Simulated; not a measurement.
Crystal: YbSe.

```
Yb Se
1.0
     0.00000    2.93350    2.93350
     2.93350    0.00000    2.93350
     2.93350    2.93350    0.00000
Yb Se
1 1
Cartesian
  0.0000 0.0000 0.0000
  2.9335 2.9335 2.9335
```

Base run:

- Program: an electronic-structure code
- Functional: LDA
- Potentials or basis: built-in PAW
- Cutoff: 420 eV (not typed: the program's choice for these potentials)
- k mesh: 8 × 8 × 8
- Occupations: fermi-dirac, width 0.05 eV
- Spin: collinear spin, ferromagnetic start
- Starting moments: [1.0, 0.0] μB

Its results: band gap on the k mesh none (metal or under the smearing width); pressure -5.8 GPa; net moment 0.00 μB per cell.

The run is repeated on the same cell with these changes: functional from LDA to r2SCAN; cutoff from 420 eV (not typed: the program's choice for these potentials) to 500 eV (not typed: the program's choice for these potentials). What comes out?

Band gap on the k mesh none (metal or under the smearing width); pressure -1.2 GPa; net moment 0.00 μB per cell.

Caveats: spin-orbit coupling is left out, which moves the levels of the heavy elements; without U or exact exchange the f levels are misplaced, which can close gaps and shift moments and volumes; the PAW data sets come from PBE, with cores solved anew for the run's functional, which leaves a small shift of forces and pressure; the starting moments weren't kept; the magnetic or orbital state may not be the lowest (some runs).

Wall times with 2 atoms in the input: LDA band structure, 9.8 s; r2SCAN band structure, 20 s. They ran on 2 threads of Intel Xeon Platinum 8375C (Ice Lake). Launch command: `dft run input.yaml --threads 2 --pin off --max-ram 5632MiB --backend cpu --events-out ev --progress --plain --runs-dir out`. Each time covers all that its run computed. The hosts were shared with other jobs. The program was a development build.
